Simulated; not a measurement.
**Cu3Pt: do energies and stresses tell the same story?**

Theory: DFT PBEsol, scalar-relativistic, plane waves, PAW.

Settings: cutoff 420 eV, Γ-centred mesh 12×12×12 on the computed 4-atom cell, Gaussian smearing of 0.10 eV; no spin polarisation.

Relaxed cell: Pm-3m, a = 3.666 Å, b = 3.666 Å, c = 3.666 Å, α = 90.00°, β = 90.00°, γ = 90.00°, 4 atoms in the primitive cell. Whether it is the stable form of this composition wasn't checked.

Energies at zero smearing and pressures from the stress tensor, at volumes with shape and atoms relaxed:
```
V (Å³/atom) E − E(first) (meV/atom) P (GPa)
     11.583                     0.00    14.46
     11.953                   -24.00     6.59
     12.322                   -31.38     0.03
     12.692                   -24.93    -5.44
     13.062                    -6.97    -9.98
```

Check P = −dE/dV between neighbouring volumes, and get the bulk modulus from the pressures alone.

With 1 eV/Å³ = 160.2 GPa:
```
middle V (Å³/atom)  −ΔE/ΔV (GPa) mean P (GPa)
            11.768        10.400        10.526
            12.138         3.202         3.308
            12.507        -2.796        -2.705
            12.877        -7.786        -7.706
```

The two differ by 0.13 GPa at most. The mean of two end pressures misses the average over a step by about ΔV² P″/12, up to 0.12 GPa here; with that taken off 0.01 GPa remains. Around V = 12.322 Å³/atom, the two neighbours give B = −V ΔP/ΔV = 12.322 × 12.03 / 0.739 = 200.4 GPa, against B0 = 199.2 GPa from the Birch–Murnaghan fit of the energies.

Spin–orbit coupling is left out, which can shift energies with elements as heavy as these.

Wall time of the runs with 4 atoms in the input, where recorded: PBEsol single point (5 runs), 9.2 to 61 s each on one thread of Arm Neoverse V2; PBEsol cell relaxation, 60 s on one thread of Arm Neoverse V1. Launch command: `dft run input.yaml --threads 1 --pin off --max-ram 2560MiB --backend cpu --events-out ev --progress --plain --runs-dir out`. The times give a sense of scale, and aren't a controlled comparison. The hosts were shared with other jobs. The program was a development build.
